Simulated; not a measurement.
Consider a crystal of AlP in space group P-6m2 (No. 187), with Al on 1f; P on 1a. The guess for AlP was made by a generator: species swapped into a database cell of WC, with P on the W sites and Al on the C sites.

Level of theory: DFT PBE, scalar-relativistic, plane waves, PAW. Cutoff 420 eV, Γ-centred mesh, Gaussian smearing, no spin polarisation.

Formation energies are uncorrected and refer to the elements' standard structures at the same level. The references include black phosphorus.

Task: Predict the relaxed structure.

Result:

Space group P-6m2 (No. 187). a = 3.567 Å, b = 3.567 Å, c = 3.059 Å, α = 90.00°, β = 90.00°, γ = 120.00°
```
atom  site  symmetry       x       y       z
  Al    1f      -6m2  0.6667  0.3333  0.5000
   P    1a      -6m2  0.0000  0.0000  0.0000
```

It has the tungsten carbide type. Al is surrounded by 6 P at 2.57 Å; P has 6 Al at 2.57 Å. Another local minimum with the same sites may exist.

Task: Where does its energy lie, and is it a metal?

Result: The energy over the elements is −0.14 eV/atom and the gap on the 18×18×18 mesh of the 2-atom cell is 0 eV (a metal).

The last run used Gaussian smearing of 0.10 eV. The reference form of P is held partly by dispersion forces, which this level lacks. A structure relaxed within its symmetry needn't be a true minimum. Another cell of AlP relaxed alike, in F-43m (a cell as deposited in COD), lies 0.49 eV/atom lower, so this cell isn't the stable form at this level.

Wall-clock times with 2 atoms in the input, where recorded: PBE single point, 1.7 s; PBE cell relaxation (3 runs), 8.1 to 64 s each. They ran on one thread of Intel Xeon at 2.7 GHz. Launch command: `dft run input.yaml --threads 1 --pin off --max-ram 2560MiB --backend cpu --events-out ev --progress --plain --runs-dir out`. This isn't a like-for-like benchmark. The hosts were shared with other jobs. The program was a development build.
